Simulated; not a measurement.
CaNi3:

```xyz
12
Lattice="2.4886 1.4368 7.9971 -2.4886 1.4368 7.9971 0.0000 -2.8736 7.9971" Properties=species:S:1:pos:R:3 pbc="T T T"
Ni    0.0000    0.0000   11.9956
Ni    0.0000    0.0000    7.9779
Ni    0.0000    0.0000   16.0133
Ni    1.2382   -0.7149    9.9408
Ni    0.0000    1.4297    9.9408
Ni   -1.2382   -0.7149    9.9408
Ni   -1.2382    0.7149   14.0504
Ni    0.0000   -1.4297   14.0504
Ni    1.2382    0.7149   14.0504
Ca    0.0000    0.0000    0.0000
Ca    0.0000    0.0000    3.3661
Ca    0.0000    0.0000   20.6251
```

The cell is a database's computed one.

Base run:

| Quantity | Value |
| --- | --- |
| Program | unnamed code |
| Functional | r2SCAN |
| Potentials or basis | built-in PAW |
| Cutoff | 500 eV (not typed: the program's choice for these potentials) |
| k mesh | 6 × 6 × 6 |
| Occupations | fermi-dirac, width 0.05 eV |
| Spin | collinear spin, ferromagnetic start |
| Starting moments | [1.0, 1.0, 1.0, 1.0, 1.0, 1.0, 1.0, 1.0, 1.0, 0.0, 0.0, 0.0] μB |

Its results: band gap on the k mesh none (metal or under the smearing width); pressure -1.1 GPa; net moment 3.34 μB per cell; site moments Ni +0.32, +0.54, +0.46; Ca -0.04, -0.06 μB; largest force 0.135 eV/Å.

Question: The run is repeated on the same cell with these changes: functional from r2SCAN to BLYP; cutoff from 500 eV (not typed: the program's choice for these potentials) to 420 eV (not typed: the program's choice for these potentials). What comes out?

Answer: Band gap on the k mesh none (metal or under the smearing width); pressure 7.5 GPa; net moment 2.16 μB per cell; site moments Ni +0.16, +0.33, +0.28; Ca -0.02 μB; largest force 0.117 eV/Å.

Caveats: the PAW data sets come from PBE, with cores solved anew for the run's functional, which leaves a small shift of forces and pressure; the magnetic or orbital state may not be the lowest (some runs).

Wall-clock times with 12 atoms in the input: BLYP band structure, 2.8 min; r2SCAN band structure, 4.2 min. They ran on 4 threads of Intel Xeon at 2.5 GHz (Skylake/Cascade Lake). Launch command: `dft run input.yaml --threads 4 --pin off --max-ram 11264MiB --backend cpu --events-out ev --progress --plain --runs-dir out`. Each time covers all that its run computed. The hosts were shared, so the times are rough. The program was a development build.
